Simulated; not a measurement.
Crystal: CrWN2.

```xyz
4
Lattice="1.4285 0.8247 5.3295 -1.4285 0.8247 5.3295 0.0000 -1.6494 5.3295" Properties=species:S:1:pos:R:3 pbc="T T T"
W     0.0000    0.0000    0.0258
Cr    0.0000    0.0000    2.6846
N     0.0000    0.0000   12.0336
N     0.0000    0.0000    9.3222
```

The cell comes from a database or a generator and needn't be the stable form of this composition.

Base run:

* Program: an electronic-structure code
* Functional: LDA
* Potentials or basis: built-in PAW
* Cutoff: 420 eV (not typed: the program's choice for these potentials)
* k mesh: 11 × 11 × 11
* Occupations: fermi-dirac, width 0.05 eV
* Spin: collinear spin, ferromagnetic start
* Starting moments: [0.0, 3.0, 0.0, 0.0] μB
* Hubbard terms: Cr d U = 2 eV, W d U = 2 eV

Its results: band gap on the k mesh none (metal or under the smearing width); pressure -4.7 GPa; net moment 2.98 μB per cell; site moments W +0.07; Cr +2.42; N -0.02, +0.01 μB; largest force 0.748 eV/Å.

Q: The run is repeated on the same cell with these changes: hubbard terms from Cr d U = 2 eV, W d U = 2 eV to Cr d U = 4 eV, W d U = 4 eV. What comes out?

A: Band gap on the k mesh none (metal or under the smearing width); pressure 5.0 GPa; net moment 3.74 μB per cell; site moments W +0.16; Cr +2.94; N -0.05, -0.02 μB; largest force 1.321 eV/Å.

Caveats: the magnetic or orbital state may not be the lowest; spin-orbit coupling is left out, which moves the levels of the heavy elements; a cell with one magnetic atom can't hold antiferromagnetic order, which such compounds often take; the PAW data sets come from PBE, with cores solved anew for the run's functional, which leaves a small shift of forces and pressure; forces of over 1 eV/Å show positions far from the minimum, so gaps and moduli don't describe the material at rest (some runs).

Of two timed runs behind this (LDA+U band structure; inputs of 4 atoms), the shorter needed 3.1 min of wall time and the longer 5.4 min, on 2 threads of Intel Xeon Platinum 8488C (Sapphire Rapids). Launch command: `dft run input.yaml --threads 2 --pin off --max-ram 5632MiB --backend cpu --events-out ev --progress --plain --runs-dir out`. The hosts were shared, so the times are rough. The program was a development build.
